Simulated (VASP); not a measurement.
Here is a VASP 6.6.1 calculation.

INCAR

```
ALGO = Fast ; EDIFF = 1E-7
ENCUT = 520 ; GGA = PS
ISIF = 2 ; ISMEAR = 0
LASPH = T ; LCHARG = F
LREAL = F ; LWAVE = F
NBANDS = 28 ; NELM = 80
PREC = Accurate ; SIGMA = 0.05
```

The input KPOINTS:

```
k-points
0
Gamma
  8 8 8
```

Contents of POSCAR:

```
TaAgO3
1.0
    3.6794204000      0.0000000000      0.0000000000
    0.0000000000      3.6794204000      0.0000000000
    0.0000000000      0.0000000000      3.6794204000
Ta Ag O
1 1 3
Direct
    0.0000000000      0.0000000000      0.0000000000
    0.5000000000      0.5000000000      0.5000000000
    0.0000000000      0.0000000000      0.5000000000
    0.0000000000      0.5000000000      0.0000000000
    0.5000000000      0.0000000000      0.0000000000
```

Potentials or basis: VASP PAW PBE potentials, release 64 (Ta_pv, Ag, O).

Launch:

```bash
$ cat potpaw_PBE.64/Ta_pv/POTCAR potpaw_PBE.64/Ag/POTCAR potpaw_PBE.64/O/POTCAR > POTCAR
$ mpirun -np 1 vasp_std > vasp.out
```

Q: Estimate the band gap on the k mesh.

A: 2.00 eV, indirect (least direct gap 2.24 eV).

Q: What does it give for the pressure?

A: 78.1 GPa.

Caveat: the cell as given lies far from equilibrium; so large a pressure means that the cell lies far from this level's equilibrium, or that cutoff or potentials fall short; the potentials were made for another functional, which shifts forces and pressure; spin-orbit coupling is left out, which moves the levels of the heavy elements. A k mesh can miss the band edges.

Run time: the PBEsol single point behind this (5 atoms in its input) took 30 s on one MPI rank of Intel Xeon Platinum 8559C (Emerald Rapids). The host was shared with other jobs, which can slow a run.
